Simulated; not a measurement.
# Random displacements in AlP

Level of theory: DFT PBE, scalar-relativistic, plane waves, PAW. Cutoff 420 eV, Γ-centred 12×12×4 k-points, Methfessel–Paxton smearing of 0.1 eV. No spin polarisation. Energies are free energies at this smearing, counted from the undisturbed cell; pressure is positive in compression.

The starting cell (as given, not relaxed at this level; this wurtzite form isn't the usual structure):

```
CELL_PARAMETERS angstrom
3.86348 0.00000 0.00000
-1.93174 3.34587 0.00000
0.00000 0.00000 6.34144
ATOMIC_POSITIONS crystal
Al 0.33333 0.66667 0.00007
Al 0.66667 0.33333 0.50007
P 0.33333 0.66667 0.37493
P 0.66667 0.33333 0.87493
```

The atoms are displaced (Å, in the unstrained cell):

```tsv
atom	ux	uy	uz
Al1	0.082	0.010	-0.026
Al2	-0.052	0.026	0.080
P3	-0.062	-0.057	-0.009
P4	0.032	0.020	-0.045
```

Strain (Voigt, engineering shear): (0.0309, 0.0192, 0.0113, -0.0130, 0.0635, -0.0222).

Problem. What are the energy change, the stress and the forces?

Solution. ΔE = 57.6 meV/atom; stress (xx, yy, zz, yz, xz, xy; compression positive) (-3.87, -4.39, 0.59, 0.07, -3.14, 1.21) GPa; gap on the mesh 1.58 eV.
```
atom Fx (eV/Å) Fy Fz
 Al1      -0.64   0.09   0.16
 Al2      -0.44  -0.51  -1.45
  P3       0.56   0.54   0.22
  P4       0.51  -0.13   1.07
```

Cost: 1 run of about 0.95 core-minutes, on Intel Xeon Processor @ 2.50GHz (Skylake/Cascade Lake) (shared hosts).